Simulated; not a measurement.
# TePb (Fm-3m): notebook

One crystal, TePb, is run at these levels: RPBE, revPBE; tasks: band structure, single point, equation of state.

All numbers are computed with an electronic-structure code; they aren't measurements. Logs are shortened: lines on timing, memory, paths and dates and some standing lists are left out, and cuts for length are marked.

**The experiment to reproduce.**

A printed reference work, monograph reports, for a bulk crystal of TePb at 4.2 K: band gap 0.19 eV (direct).

The runs below are set against these values where they give the same quantity.

## Step 1: The crystal as given

It takes space group Fm-3m (No. 225, cubic). Conventional cell: a = 6.462 Å, b = 6.462 Å, c = 6.462 Å, α = 90.00°, β = 90.00°, γ = 90.00°. Pb (site symmetry m-3m) is surrounded by 6 Te at 3.23 Å. Around Te (site symmetry m-3m) lie 6 Pb at 3.23 Å.

## Step 2: Band structure, RPBE

input.yaml reads:

```yaml
crystal:
  lattice:
    - [0.0, 3.231, 3.231]
    - [3.231, 0.0, 3.231]
    - [3.231, 3.231, 0.0]
  atoms:
    - { symbol: Pb, position: [0.0, 0.0, 0.0] }
    - { symbol: Te, position: [0.5, 0.5, 0.5] }
hamiltonian:
  xc: rpbe
  pseudopotentials: { kind: paw }
kpoints:
  mp_grid: { grid: [7, 7, 7] }
  band_path:
    path:
      - [[0.0, 0.0, 0.0], [0.5, 0.0, 0.5], [0.5, 0.25, 0.75], [0.375, 0.375, 0.75], [0.0, 0.0, 0.0], [0.5, 0.5, 0.5], [0.625, 0.25, 0.625], [0.5, 0.25, 0.75], [0.5, 0.5, 0.5], [0.375, 0.375, 0.75]]
      - [[0.625, 0.25, 0.625], [0.5, 0.0, 0.5]]
    npoints: 14
scf:
  occupations: { method: fermi_dirac, width: 0.05 }
  n_extra_bands: 6
output:
  forces: true
  stress: true
  eigenvalues: true
  fatbands: false
```

Potentials or basis: built-in PAW.

The run is started by

```
$ dft run input.yaml --threads 2 --pin off --max-ram 5120MiB --backend cpu --events-out ev --progress --plain --runs-dir out
```

Log:

```text
Warning: RAYON_NUM_THREADS=2 ignored (pool sized by the plan → 2); use --threads N
scf.n_extra_bands = 6 over 15 filled bands (N_el = 30.0): the run solves 21 bands
Engine: dft, aarch64-unknown-linux-gnu
Pseudopotentials: kind: paw
Pseudopotential: Pb, paw, valence charge 14, recommended cutoff 420 eV (normal), Pb.paw
Pseudopotential: Te, paw, valence charge 16, recommended cutoff 420 eV (normal), Te.paw
Functional definition: RPBE
  parameter kappa = 0.804
  parameter beta = 0.06672455060314922
  exchange = rpbe_x(kappa = kappa, mu = beta*pi^2/3)
  correlation = pbe_c(beta = beta)
Crystal: 2 atoms, lattice volume = 67.459 Å³
Basis set: ecut = 420 eV, 1363 PW (Γ), exchange–correlation on 64×64×64 points (8 copies of the dense FFT grid, shifted against one another)
Bands: 21, of which v1, the nominal top of the filled ones, is band 15 counted from 1 (14 counted from 0)
Symmetry: 48 space group operations
Space group: Fm-3m (ITA 225), of the structure as read, at distance tolerance 4.1e-5 Å
k-points: 20 of 343
Non-local potential: Pb, projectors of the file, l = 0: 2, l = 1: 2, l = 2: 2, l = 3: 2
Non-local potential: Te, projectors of the file, l = 0: 2, l = 1: 2, l = 2: 2, l = 3: 2
PAW form: soft (Blöchl's): semilocal exchange-correlation on the pseudo side does not see the compensation charge
PAW frozen core: Pb, regenerated for the run's functional, and the local potential with it (the file was generated under x = pbe(κ = 0.804, μ = 0.2195149727645171), c = pbe(β = 0.06672455060314922))
PAW frozen core: Te, regenerated for the run's functional, and the local potential with it (the file was generated under x = pbe(κ = 0.804, μ = 0.2195149727645171), c = pbe(β = 0.06672455060314922))
PAW one-centre angular grid: Pb, 590 points (default); XC on 64 Gauss nodes
PAW one-centre angular grid: Te, 590 points (default); XC on 64 Gauss nodes
Initial density: superposition of atomic densities (neutral atoms: chi_scale 0, normalization atom), corrected by the library's trained network
Initial wavefunctions: pseudopotential atomic-orbital guess
Functional: x = rpbe, c = pbe(β = 0.06672455060314922)
SCF iter   1: F=—  HF=-18911.288571 eV  |F-HF|=—  |Δ(HF+E_count)|=         —  Δρ=1.93e-3  dr2=2.03e-3  ethr=1.77e-3  ⟨swp⟩=7.5  Hψ=2293  notcnv=0
preconditioner: auto → none  [insulator: Δε(μ)=1.063 eV  Ē_g=16.365 eV  σ=0.050 eV  W_gap=1.00  n_scr=14 (ndim 8)  ℏωp=20.2 eV  f_vac=0.014  D(μ)=0.00/eV (n_scr^D=0)  ε∞_Penn≈2.5]
SCF iter   2: F=—  HF=-18911.286359 eV  |F-HF|=—  |Δ(HF+E_count)|=   2.21e-3  Δρ=6.21e-4  dr2=1.62e-4  ethr=6.75e-6  ⟨swp⟩=2.0  Hψ=889  notcnv=0  defer=4
SCF iter   3: F=—  HF=-18911.286443 eV  |F-HF|=—  |Δ(HF+E_count)|=   8.41e-5  Δρ=3.28e-4  dr2=3.81e-5  ethr=5.41e-7  ⟨swp⟩=3.0  Hψ=709  notcnv=0  defer=4
SCF iter   4: F=—  HF=-18911.286486 eV  |F-HF|=—  |Δ(HF+E_count)|=   4.29e-5  Δρ=1.37e-4  dr2=7.61e-6  ethr=1.27e-7  ⟨swp⟩=2.0  Hψ=477  notcnv=0  defer=4
SCF iter   5: F=—  HF=-18911.286495 eV  |F-HF|=—  |Δ(HF+E_count)|=   8.59e-6  Δρ=3.17e-5  dr2=4.09e-7  ethr=2.54e-8  ⟨swp⟩=2.0  Hψ=491  notcnv=0  defer=4
SCF iter   6: F=-18911.286495 eV  HF=-18911.286495 eV  |F-HF|=1.98e-9  |Δ(HF+E_count)|=   4.33e-7  Δρ=6.08e-6  dr2=2.29e-8  ethr=3.33e-10  ⟨swp⟩=8.9  Hψ=2166  notcnv=0
SCF 1 converged in 6 iterations: F = -18911.286495 eV  dr2 = 2.29e-8
NSCF: frozen V_eff on 142 k-points
SCF converged after 6 iterations
Free energy (F): -18911.286495 eV
Harris-Foulkes:  -18911.286495 eV  (|F-HF|=1.98e-9)
Internal energy: -18911.286493 eV  (E = F + TS)
E sigma→0 (E₀):  -18911.286494 eV
Entropy (-TS):   -0.000002 eV (-0.001 meV/atom)
Fermi energy:    9.264823 eV
--- Per-component energies (eV) ---
  E_band       = -313.689691
  E_kinetic    = 468.079161
  E_local      = -2384.824046  (includes V_loc(G=0)·N_el)
  E_nonlocal   = 38.653117
  E_hartree    = 1256.269741
  E_xc         = -346.107020
  E_vxc        = -236.692984  (∫ρ·V_xc dr)
  E_paw        = -15090.477232  (= ΣΔE_a)
  E_vpaw       = -711.436616  (= ΣTr[D̂ρ^β])
  E_aug_tail   = -0.000140  (compensation charges beyond the density's cutoff)
  E_ewald      = -2852.919164
  E_core_change = 0.039091  (= ΣΔE_core)
  E_smearing   = -0.000002  (= −TS)
  E_closure    = 0.000000  (closes the sum)
  Σ components = -18911.286495   (vs F -18911.286495, Δ=0.00e0)
--- Forces (eV/Å), atoms counted from 1 ---
  atom   1  Pb    -0.00000000     0.00000000    -0.00000000
  atom   2  Te     0.00000000    -0.00000000     0.00000000
  max |Σ_I F_I| component: 3.98e-29 eV/Å
--- Stress (GPa, compression-positive) ---
        3.645630      -0.000000      -0.000000
        0.000000       3.645630       0.000000
        0.000000      -0.000000       3.645630
  P = ⅓ Tr σ = 3.6456 GPa (36.456 kbar)
--- Band table (eV; the first three rows and the last of 20) ---
  k-point 0: bands = ["-27.3607", "-27.3607", "-27.3558", "-27.3558", "-27.3558", "-7.9718", "-7.9718", "-7.9666", "-7.9666", "-7.9666", "-3.1817", "3.2697", "7.4599", "7.4599", "7.4599", "12.9365", "12.9365", "12.9365", "14.6584", "14.6584", "14.6584"]
  k-point 1: bands = ["-27.3606", "-27.3606", "-27.3557", "-27.3557", "-27.3557", "-7.9745", "-7.9745", "-7.9661", "-7.9637", "-7.9637", "-3.0075", "2.7070", "7.5120", "7.5120", "7.7740", "12.0001", "12.1910", "12.1910", "14.5252", "15.0388", "15.0388"]
  k-point 2: bands = ["-27.3606", "-27.3606", "-27.3556", "-27.3555", "-27.3555", "-7.9815", "-7.9815", "-7.9651", "-7.9563", "-7.9563", "-2.5155", "1.5312", "7.6714", "7.6714", "8.2969", "10.6994", "11.0280", "11.0280", "15.0931", "16.0682", "16.0682"]
  k-point 19: bands = ["-27.3608", "-27.3604", "-27.3555", "-27.3553", "-27.3549", "-8.0140", "-7.9746", "-7.9622", "-7.9554", "-7.9428", "-1.3837", "0.8175", "4.9336", "5.5595", "8.1352", "10.7993", "13.5652", "14.3774", "15.0032", "16.1885", "19.2159"]
```

Run time: 3 s. Hardware: 2 threads of Arm Neoverse V1, shared host; peak memory 0.39 GiB.

Results:

```
Free energy             : -18911.2865 eV
Pressure                : 3.6 GPa
Band gap along the path : 0.80 eV, direct
```

Levels at the corners of the path, in eV from the Fermi level:
| point | band 13 | band 14 | band 15 | band 16 | band 17 | band 18 |
| --- | --- | --- | --- | --- | --- | --- |
| Γ | -1.80 | -1.80 | -1.80 | 3.67 | 3.67 | 3.67 |
| X | -4.93 | -3.25 | -3.25 | 2.91 | 5.06 | 5.06 |
| W | -4.22 | -4.22 | -0.82 | 1.27 | 4.82 | 4.82 |
| K | -4.55 | -2.75 | -2.51 | 3.17 | 3.36 | 4.74 |
| Γ | -1.80 | -1.80 | -1.80 | 3.67 | 3.67 | 3.67 |
| L | -1.35 | -1.35 | -0.44 | 0.36 | 0.86 | 0.86 |
| U | -4.55 | -2.75 | -2.51 | 3.17 | 3.36 | 4.74 |
| W | -4.22 | -4.22 | -0.82 | 1.27 | 4.82 | 4.82 |
| L | -1.35 | -1.35 | -0.44 | 0.36 | 0.86 | 0.86 |
| K | -4.55 | -2.75 | -2.51 | 3.17 | 3.36 | 4.74 |
| U | -4.55 | -2.75 | -2.51 | 3.17 | 3.36 | 4.74 |
| X | -4.93 | -3.25 | -3.25 | 2.91 | 5.06 | 5.06 |

Caveat: this odd mesh misses L, where the gap lies, so gap, dielectric constants and Born charges aren't listed; spin-orbit coupling is left out, which moves the levels of the heavy elements; the PAW data sets come from PBE, with cores solved anew for the run's functional, which leaves a small shift of forces and pressure.

## Step 3: Single point, revPBE, 31.71 Å³/atom (volume scaled by 0.94)

input.yaml reads:

```yaml
crystal:
  lattice:
    - [0.0, 3.1650427173, 3.1650427173]
    - [3.1650427173, 0.0, 3.1650427173]
    - [3.1650427173, 3.1650427173, 0.0]
  atoms:
    - { symbol: Pb, position: [0.0, 0.0, 0.0] }
    - { symbol: Te, position: [0.5, 0.5, 0.5] }
hamiltonian:
  xc: revpbe
  pseudopotentials: { kind: paw }
kpoints:
  mp_grid: { grid: [7, 7, 7] }
scf:
  occupations: { method: fermi_dirac, width: 0.05 }
output:
  forces: true
  stress: true
  eigenvalues: true
```

Potentials or basis: built-in PAW.

The run is started by

```
$ dft run input.yaml --threads 2 --pin off --max-ram 5120MiB --backend cpu --events-out ev --progress --plain --runs-dir out
```

Log:

```text
Warning: RAYON_NUM_THREADS=2 ignored (pool sized by the plan → 2); use --threads N
[... 4 set-up lines as earlier in the session ...]
Functional definition: revPBE
  parameter kappa = 1.245
[... 1 set-up line as earlier in the session ...]
  exchange = pbe_x(kappa = kappa, mu = beta*pi^2/3)
[... 1 set-up line as earlier in the session ...]
Crystal: 2 atoms, lattice volume = 63.412 Å³
[... 34 lines left out ...]
  E_kinetic    = 470.011859
  E_local      = -2291.450538  (includes V_loc(G=0)·N_el)
  E_nonlocal   = 39.111391
  E_hartree    = 1220.958747
  E_xc         = -346.731984
  E_vxc        = -237.914964  (∫ρ·V_xc dr)
  E_paw        = -15083.774980  (= ΣΔE_a)
  E_vpaw       = -711.960299  (= ΣTr[D̂ρ^β])
  E_aug_tail   = -0.000130  (compensation charges beyond the density's cutoff)
  E_ewald      = -2912.372010
  E_core_change = 0.027517  (= ΣΔE_core)
  E_smearing   = -0.000004  (= −TS)
  E_closure    = -0.000000  (closes the sum)
  Σ components = -18904.220133   (vs F -18904.220133, Δ=0.00e0)
--- Forces (eV/Å), atoms counted from 1 ---
  atom   1  Pb    -0.00000000     0.00000000     0.00000000
  atom   2  Te     0.00000000    -0.00000000     0.00000000
  max |Σ_I F_I| component: 4.35e-29 eV/Å
--- Stress (GPa, compression-positive) ---
        6.675975       0.000000       0.000000
       -0.000000       6.675975      -0.000000
        0.000000      -0.000000       6.675975
  P = ⅓ Tr σ = 6.6760 GPa (66.760 kbar)
--- Band table (eV; the first three rows and the last of 20) ---
  k-point 0: bands = ["-26.6177", "-26.6177", "-26.6111", "-26.6111", "-26.6111", "-7.0793", "-7.0793", "-7.0683", "-7.0683", "-7.0683", "-2.7404", "4.4121", "8.2032", "8.2032", "8.2032", "13.9753", "13.9753", "13.9753", "15.4864"]
  k-point 1: bands = ["-26.6176", "-26.6176", "-26.6110", "-26.6110", "-26.6110", "-7.0830", "-7.0830", "-7.0679", "-7.0647", "-7.0647", "-2.5504", "3.7186", "8.2599", "8.2599", "8.6164", "12.9725", "13.1582", "13.1582", "15.3296"]
  k-point 2: bands = ["-26.6175", "-26.6175", "-26.6109", "-26.6107", "-26.6107", "-7.0923", "-7.0923", "-7.0670", "-7.0554", "-7.0554", "-2.0096", "2.3481", "8.4347", "8.4347", "9.2356", "11.6138", "11.9098", "11.9098", "15.9510"]
  k-point 19: bands = ["-26.6178", "-26.6172", "-26.6108", "-26.6105", "-26.6099", "-7.1389", "-7.0838", "-7.0632", "-7.0541", "-7.0374", "-0.6911", "1.5418", "5.4526", "6.1412", "8.9902", "11.7338", "14.5564", "15.4250", "16.0253"]
```

It took 0.94 s on 2 threads of Arm Neoverse V1, shared host; peak memory 0.34 GiB.

What came out:

```yaml
Free_energy: -18904.2201 eV
Pressure: 6.7 GPa
```

Caveat: this odd mesh misses L, where the gap lies, so gap, dielectric constants and Born charges aren't listed; the PAW data sets come from PBE, with cores solved anew for the run's functional, which leaves a small shift of forces and pressure.

## Step 4: Single point, revPBE, 32.38 Å³/atom (volume scaled by 0.96)

Edit input.yaml of step 3 so:

```diff
@@ -2,5 +2,5 @@
   lattice:
-    - [0.0, 3.1650427173, 3.1650427173]
-    - [3.1650427173, 0.0, 3.1650427173]
-    - [3.1650427173, 3.1650427173, 0.0]
+    - [0.0, 3.1873324849, 3.1873324849]
+    - [3.1873324849, 0.0, 3.1873324849]
+    - [3.1873324849, 3.1873324849, 0.0]
   atoms:
```

The run is started by

```
$ dft run input.yaml --threads 2 --pin off --max-ram 5120MiB --backend cpu --events-out ev --progress --plain --runs-dir out
```

Run time: 0.95 s. Hardware: 2 threads of Arm Neoverse V1, shared host; peak memory 0.35 GiB.

It converged, with:

- Free energy: -18904.2709 eV
- Pressure: 5.4 GPa

Caveat: this odd mesh misses L, where the gap lies, so gap, dielectric constants and Born charges aren't listed; the PAW data sets come from PBE, with cores solved anew for the run's functional, which leaves a small shift of forces and pressure.

## Step 5: Single point, revPBE, 33.05 Å³/atom (volume scaled by 0.98)

Edit input.yaml of step 4 so:

```diff
@@ -2,5 +2,5 @@
   lattice:
-    - [0.0, 3.1873324849, 3.1873324849]
-    - [3.1873324849, 0.0, 3.1873324849]
-    - [3.1873324849, 3.1873324849, 0.0]
+    - [0.0, 3.2093147829, 3.2093147829]
+    - [3.2093147829, 0.0, 3.2093147829]
+    - [3.2093147829, 3.2093147829, 0.0]
   atoms:
```

The run is started by

```
$ dft run input.yaml --threads 2 --pin off --max-ram 5120MiB --backend cpu --events-out ev --progress --plain --runs-dir out
```

It took 0.97 s on 2 threads of Arm Neoverse V1, shared host; peak memory 0.35 GiB.

The run converged. Its results:

* Free energy: -18904.3114 eV
* Pressure: 4.3 GPa

Caveat: this odd mesh misses L, where the gap lies, so gap, dielectric constants and Born charges aren't listed; the PAW data sets come from PBE, with cores solved anew for the run's functional, which leaves a small shift of forces and pressure.

## Step 6: Single point, revPBE, 33.73 Å³/atom

Edit input.yaml of step 5 so:

```diff
@@ -2,5 +2,5 @@
   lattice:
-    - [0.0, 3.2093147829, 3.2093147829]
-    - [3.2093147829, 0.0, 3.2093147829]
-    - [3.2093147829, 3.2093147829, 0.0]
+    - [0.0, 3.231, 3.231]
+    - [3.231, 0.0, 3.231]
+    - [3.231, 3.231, 0.0]
   atoms:
@@ -19 +19,5 @@
   eigenvalues: true
+  write_density: true
+  write_potential: true
+  elf: true
+  volumetric_format: npy
```

Potentials or basis: built-in PAW.

The run is started by

```
$ dft run input.yaml --threads 2 --pin off --max-ram 5120MiB --backend cpu --events-out ev --progress --plain --runs-dir out
```

Wall time 1.2 s (2 threads of Arm Neoverse V1, shared host); peak memory 0.36 GiB.

It converged, with:

* Free energy: -18904.3428 eV
* Pressure: 3.2 GPa

Caveat: this odd mesh misses L, where the gap lies, so gap, dielectric constants and Born charges aren't listed; the PAW data sets come from PBE, with cores solved anew for the run's functional, which leaves a small shift of forces and pressure.

## Step 7: Single point, revPBE, 34.40 Å³/atom (volume scaled by 1.02)

Edit input.yaml of step 6 so:

```diff
@@ -2,5 +2,5 @@
   lattice:
-    - [0.0, 3.231, 3.231]
-    - [3.231, 0.0, 3.231]
-    - [3.231, 3.231, 0.0]
+    - [0.0, 3.2523979746, 3.2523979746]
+    - [3.2523979746, 0.0, 3.2523979746]
+    - [3.2523979746, 3.2523979746, 0.0]
   atoms:
```

The run is started by

```
$ dft run input.yaml --threads 2 --pin off --max-ram 5120MiB --backend cpu --events-out ev --progress --plain --runs-dir out
```

It took 1.3 s on 2 threads of Arm Neoverse V1, shared host; peak memory 0.36 GiB.

It converged, with:

- Free energy: -18904.3659 eV
- Pressure: 2.3 GPa

Caveat: this odd mesh misses L, where the gap lies, so gap, dielectric constants and Born charges aren't listed; the PAW data sets come from PBE, with cores solved anew for the run's functional, which leaves a small shift of forces and pressure.

## Step 8: Single point, revPBE, 35.08 Å³/atom (volume scaled by 1.04)

Edit input.yaml of step 7 so:

```diff
@@ -2,5 +2,5 @@
   lattice:
-    - [0.0, 3.2523979746, 3.2523979746]
-    - [3.2523979746, 0.0, 3.2523979746]
-    - [3.2523979746, 3.2523979746, 0.0]
+    - [0.0, 3.2735180337, 3.2735180337]
+    - [3.2735180337, 0.0, 3.2735180337]
+    - [3.2735180337, 3.2735180337, 0.0]
   atoms:
```

The run is started by

```
$ dft run input.yaml --threads 2 --pin off --max-ram 5120MiB --backend cpu --events-out ev --progress --plain --runs-dir out
```

Run time: 1.4 s. Hardware: 2 threads of Arm Neoverse V1, shared host; peak memory 0.36 GiB.

Results (log left out):

```
Free energy : -18904.3816 eV
Pressure    : 1.4 GPa
```

Caveat: this odd mesh misses L, where the gap lies, so gap, dielectric constants and Born charges aren't listed; the PAW data sets come from PBE, with cores solved anew for the run's functional, which leaves a small shift of forces and pressure.

## Step 9: Single point, revPBE, 35.75 Å³/atom (volume scaled by 1.06)

input.yaml reads:

```yaml
crystal:
  lattice:
    - [0.0, 3.2943690292, 3.2943690292]
    - [3.2943690292, 0.0, 3.2943690292]
    - [3.2943690292, 3.2943690292, 0.0]
  atoms:
    - { symbol: Pb, position: [0.0, 0.0, 0.0] }
    - { symbol: Te, position: [0.5, 0.5, 0.5] }
hamiltonian:
  xc: revpbe
  pseudopotentials: { kind: paw }
kpoints:
  mp_grid: { grid: [7, 7, 7] }
scf:
  occupations: { method: fermi_dirac, width: 0.05 }
output:
  forces: true
  stress: true
  eigenvalues: true
```

Potentials or basis: built-in PAW.

The run is started by

```
$ dft run input.yaml --threads 2 --pin off --max-ram 5120MiB --backend cpu --events-out ev --progress --plain --runs-dir out
```

Run time: 1 s. Hardware: 2 threads of Arm Neoverse V1, shared host; peak memory 0.36 GiB.

Results (log left out):

| Quantity | Value |
| --- | --- |
| Free energy | -18904.3905 eV |
| Pressure | 0.7 GPa |

Caveat: this odd mesh misses L, where the gap lies, so gap, dielectric constants and Born charges aren't listed; the PAW data sets come from PBE, with cores solved anew for the run's functional, which leaves a small shift of forces and pressure.

## Step 10: Equation of state, revPBE

This step only gathers the single runs of the series.

What came out:

```
Equilibrium volume : 36.43 Å³/atom (rough: see the caveat)
Bulk modulus       : 35 GPa (rough)
```

Energy against volume, from the lowest point:
```tsv
volume (Å³/atom)	energy (meV/atom)
31.706	85.17
32.380	59.79
33.055	39.51
33.730	23.82
34.404	12.28
35.079	4.45
35.753	0.00
```

Caveat: the potentials were made for another functional, which shifts forces and pressure; this odd mesh misses L, where the gap lies, so gap, dielectric constants and Born charges aren't listed; the minimum lies near or beyond the end of the volumes run.

## Step 11: Comparison with measurements

Step 2. Measured gap of TePb: 0.19 eV (direct; 4.2 K; a printed reference work, monograph). This calculation gives 0.80 eV (+0.61 eV). Spin-orbit coupling on Pb, Te is left out. The value is that of RPBE, without temperature or zero-point motion.
